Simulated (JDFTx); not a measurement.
PrP:

```
CELL_PARAMETERS angstrom
0.00000 2.94000 2.94000
2.94000 0.00000 2.94000
2.94000 2.94000 0.00000
ATOMIC_POSITIONS crystal
Pr 0.50000 0.50000 0.50000
P 0.00000 0.00000 0.00000
```

| Item | Value |
| --- | --- |
| Program | JDFTx 1.7.0 (patched build) |
| Task | single point |
| Functional | PBE |
| Potentials or basis | PseudoDojo-SR-PBE-0.4 3+ lanthanide files (Pr) + PseudoDojo-SR-PBE-0.5-standard (P) with smoothed tails |
| Cutoff | 680 eV |
| Density cutoff | 5442 eV |
| k mesh | 8 × 8 × 8 |
| Occupations | fermi-dirac, width 0.05 eV |
| Spin | no spin polarisation |

On this cell: pressure 2.6 GPa; largest force zero by symmetry; band gap on the k mesh none (metal or under the smearing width).

The same run follows on a disturbed copy (atoms moved at random, drawn with an rms of 0.05 Å):

```
CELL_PARAMETERS angstrom
0.00000 2.94000 2.94000
2.94000 0.00000 2.94000
2.94000 2.94000 0.00000
ATOMIC_POSITIONS crystal
Pr 0.50528 0.49349 0.49360
P 0.99762 0.00765 0.97938
```

Problem. What changes?

Solution. The energy (extrapolated to zero smearing) moves by +5.0 meV/atom; pressure 2.7 GPa; largest force 0.285 eV/Å; band gap on the k mesh none (metal or under the smearing width).

Forces in eV/Å, atoms in the order of the input:
```
Pr  -0.001 -0.273  0.082
P    0.001  0.273 -0.082
```

Stress tensor (GPa, compression positive):
```
2.56 0.00 0.00
0.00 2.97 0.05
0.00 0.05 2.59
```

Caveats: the 4f electrons are frozen in the core as for a trivalent ion, so they carry no moment and show no levels; the empty levels aren't tightly converged (some runs).

Run times: of two timed runs behind this (PBE single point; inputs of 2 atoms), the shorter took 75 s of wall time and the longer 10 min, on one thread of Arm Neoverse N1. Launch command: `jdftx -c 1 -i PrP.in -o PrP.out`. The hosts were shared with other jobs.
